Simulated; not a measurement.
Run this with the program's Python interface and show what comes out.

The script, `berry_al2o3.py`:
```python
"""Change of polarisation in Al2O3 when one atom moves."""

import dft as az
import numpy as np


def main() -> None:
    vectors = np.array([
        [1.50084325, 0.86651225, 5.76671378],
        [-1.50084325, 0.86651225, 5.76671378],
        [0.0, -1.73302451, 5.76671378],
    ])
    al2o3 = (
        az.Lattice.of(vectors)
        .atom("Al", [0.80706128, 0.80706128, 0.80706128])
        .atom("Al", [0.30673961, 0.30673961, 0.30673961])
        .atom("O", [0.97182741, 0.97182741, 0.97182741])
        .atom("O", [0.41787587, 0.41787587, 0.41787587])
        .atom("O", [0.19349481, 0.19349481, 0.19349481])
    )

    def solve(structure):
        return (
            structure.calculation()
            .functional("PBEsol")
            .basis(550)  # a bare number is in eV
            .kpoints(length=16)
            .occupations("fixed")  # no smearing
            .polarization()
            .run()
            .polarization()
        )


    vectors = np.array(al2o3.lattice.vectors)
    shifted = al2o3.move(4, to=np.array(al2o3.sites[4].position) + 0.02 * np.linalg.inv(vectors)[1])
    before, after = solve(al2o3), solve(shifted)
    for label, p in (("as typed", before), ("shifted", after)):
        print(label, "reduced polarisation:", [round(axis.reduced, 4) for axis in p.axes], "modulo", p.modulus)
    # take the change on the nearest branch, then turn it into a dipole per cell
    change = np.array([b.reduced - a.reduced for a, b in zip(before.axes, after.axes)])
    change -= before.modulus * np.round(change / before.modulus)
    dipole = change @ vectors
    print("dipole change (e A):", np.round(dipole, 4) + 0.0)
    print("column of the Born charge of", al2o3.sites[4].symbol, "for a shift along y:", np.round(dipole / 0.02, 2) + 0.0)


if __name__ == "__main__":
    main()
```

```console
$ python berry_al2o3.py
as typed reduced polarisation: [12.1764, 12.1764, 12.1764] modulo 1
shifted reduced polarisation: [12.1691, 12.1691, 12.1909] modulo 1
dipole change (e A): [ 0.     -0.0379  0.    ]
column of the Born charge of O for a shift along y: [ 0.   -1.89  0.  ]
```

Caveats:
- The structure comes from a database of computed cells and needn't be a stable or known phase.
- Polarisation is defined up to a quantum, so only the change along a continuous path has meaning.
- Hardware and time: 7.1 s on 1 thread of AMD EPYC 9R45 96-Core Processor (Zen 5), with other jobs on the host, peak memory 0.47 GiB.
